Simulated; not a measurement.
**Relaxing Y2Cl3**

Computed with DFT PBE, scalar-relativistic, plane waves, PAW. Cutoff 420 eV, Γ-centred k mesh, Gaussian smearing, no spin polarisation in the final step.

A relaxed cell is given with its space group left out.

```xyz
10
Lattice="7.9982 -1.9256 0.0000 7.9982 1.9256 0.0000 -5.2783 0.0000 8.9902" Properties=species:S:1:pos:R:3 pbc="T T T"
Y    10.0423    0.0000    6.3811
Y     0.6758    0.0000    2.6091
Y     4.3111    0.0000    8.5644
Y     6.4070    0.0000    0.4258
Cl   -3.2453    0.0000    6.6540
Cl   13.9634    0.0000    2.3362
Cl    2.9329    0.0000    1.0611
Cl    7.7852    0.0000    7.9292
Cl    7.9309    0.0000    4.5477
Cl    2.7872    0.0000    4.4425
```

Energies over the elements count from the elements' standard structures at the same level (Cl₂ as a molecule), with no empirical corrections.

(1) What space group does it have?

(2) What is its formation energy per atom?

(3) Is it a metal?

## Answers

(1) C2/m (No. 12). Conventional cell: a = 15.996 Å, b = 3.851 Å, c = 10.425 Å, β = 120.4°. Around Y on Wyckoff site i (2 atoms of the primitive cell) lie 5 Cl at 2.72–2.83 Å; around Y on Wyckoff site i (2 atoms of the primitive cell) lie 4 Cl at 2.75–2.78 Å; Cl on Wyckoff site i (2 atoms of the primitive cell) is coordinated by 3 Y at 2.72–2.75 Å; Cl on Wyckoff site i (2 atoms of the primitive cell) has 3 Y at 2.74–2.78 Å.

(2) -1.906 eV/atom.

(3) No, the gap on the 8×8×4 mesh is 0.79 eV.

The final run used a 8×8×4 mesh on its 10-atom cell and 0.02 eV smearing.

Cost: 2 runs of about 9.3 core-minutes in all, on Arm Neoverse V2 (shared hosts).